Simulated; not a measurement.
Cell and atoms are relaxed with the symmetry kept. Start:

```cif
data_structure
_symmetry_space_group_name_H-M 'Immm'
_symmetry_Int_Tables_number 71
_cell_length_a 3.1922
_cell_length_b 4.5474
_cell_length_c 7.0663
_cell_angle_alpha 90.000
_cell_angle_beta 90.000
_cell_angle_gamma 90.000
_cell_volume 102.57
loop_
_atom_site_label
_atom_site_type_symbol
_atom_site_symmetry_multiplicity
_atom_site_Wyckoff_symbol
_atom_site_fract_x
_atom_site_fract_y
_atom_site_fract_z
_atom_site_occupancy
Ni1 Ni 2 a 0.00000 0.00000 0.00000 1
B1 B 4 h 0.50000 0.70381 0.00000 1
W1 W 4 j 0.00000 0.50000 0.20059 1
```

All numbers below come from DFT PBE, scalar-relativistic, plane waves, PAW.

Cutoff 420 eV; k points 14×14×14 on the computed 5-atom cell (Γ-centred); Gaussian smearing, width 0.10 eV; no spin polarisation.

**Question.** What does it relax to?

**Answer.** The volume increases by 0.16 Å³/atom to 10.42 Å³/atom, and the energy falls by 2.6 meV/atom. Final structure:
```cif
data_structure
_symmetry_space_group_name_H-M 'P 1'
_symmetry_Int_Tables_number 1
_cell_length_a 4.5188
_cell_length_b 4.5188
_cell_length_c 4.5188
_cell_angle_alpha 138.461
_cell_angle_beta 119.182
_cell_angle_gamma 76.344
_cell_volume 52.08
loop_
_atom_site_label
_atom_site_type_symbol
_atom_site_fract_x
_atom_site_fract_y
_atom_site_fract_z
_atom_site_occupancy
Ni1 Ni 0.00000 0.00000 0.00000 1
B1 B 0.70242 0.50000 0.20242 1
B2 B 0.29758 0.50000 0.79758 1
W1 W 0.70030 0.20030 0.50000 1
W2 W 0.29970 0.79970 0.50000 1
```

Course of the relaxation (steps run on the plane waves of an earlier cell, and the basis is chosen afresh near the end, so energy and pressure can step there; trial steps that raised the energy were taken back; energies are free energies):

```
step E − E_final (meV/atom) largest force component (eV/Å) P (GPa) V (Å³/atom)
   1                     2.6                           0.067     5.10        10.26
   2                     0.6                           0.089    -1.52        10.46
   3                     0.2                           0.052    -0.04        10.42
   4                     0.2                           0.031     0.07        10.41
   5                     0.1                           0.006     0.01        10.42
   6                     0.1                           0.000     0.00        10.42
   7                     0.0                           0.000     0.01        10.42
```

Spin–orbit coupling is left out, which can shift energies with elements as heavy as these. Spin polarisation was left out, and a magnetic state may lie lower.

Cost: 1 run of about 4.1 core-minutes, on Arm Neoverse V2 (shared hosts).